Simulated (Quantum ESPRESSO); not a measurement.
**HfS2 under changes of volume**

One of the cells (23.157 Å³/atom); the others are scaled copies at fixed shape and fractional positions:

```
CELL_PARAMETERS angstrom
3.63966 0.00000 0.00000
-1.81983 3.15204 0.00000
0.00000 0.00000 6.05556
ATOMIC_POSITIONS crystal
Hf 0.00000 0.00000 0.00000
S 0.33333 0.66667 0.23605
S 0.66667 0.33333 0.76395
```

The cell is a database's computed one.

```yaml
Program: Quantum ESPRESSO 7.5
Functional: PBE
Potentials_or_basis: SG15 PBE 1.2
Cutoff: 884 eV
Density_cutoff: 3537 eV
k_mesh: 8 × 8 × 5
Occupations: fermi-dirac, width 0.05 eV
Spin: no spin polarisation
```

```csv
volume (Å³/atom),energy over the lowest point (meV/atom),pressure (GPa),gap on the mesh (eV),largest force (eV/Å)
21.768,48.49,8.8,1.11,1.071
22.231,?,?,?,?
22.694,11.60,4.0,1.16,0.496
23.157,2.94,1.9,1.18,0.238
23.620,0.00,0.0,1.20,0.002
24.084,2.23,-1.7,1.22,0.225
24.547,9.16,-3.2,1.23,0.433
```

Problem. What does the run at 22.231 Å³/atom give?

Solution. Energy over the lowest point 26.57 meV/atom; pressure 6.3 GPa; gap on the mesh 1.14 eV; largest force 0.773 eV/Å.

Worked out: A Birch-Murnaghan fit of order 3 (a polynomial in V^(-2/3)) to the other rows has its minimum at 23.65 Å³/atom with B0 = V·E''(V) = 91 GPa and B' = 4.0 at fixed shape and positions, which overstates the stiffness. It gives 26.56 meV/atom at 22.231 Å³/atom, against the run's 26.57, and -dE/dV = 6.3 GPa, against 6.3. A straight line through the other rows of the gap, of slope 1.01 eV per unit of ln V, gives 1.14 eV, against the run's 1.14.

Energies are extrapolated to zero smearing.

Caveats: spin-orbit coupling is left out, which moves the levels of the heavy elements; an odd mesh through Γ misses points on the zone boundary, where band edges often lie; this functional lacks dispersion, which binds the layers, so the pressure and a relaxed spacing across them are unreliable; forces of over 1 eV/Å show positions far from the minimum, so gaps and moduli don't describe the material at rest (some runs).

Time and hardware: 7 timed runs behind this (PBE single point; inputs of 3 atoms) took 86 to 93 s of wall time each (median 91 s), on one thread of Arm Neoverse V1. Launch command: `OMP_NUM_THREADS=1 pw.x -in pw.in > pw.out`. The hosts were shared with other jobs.
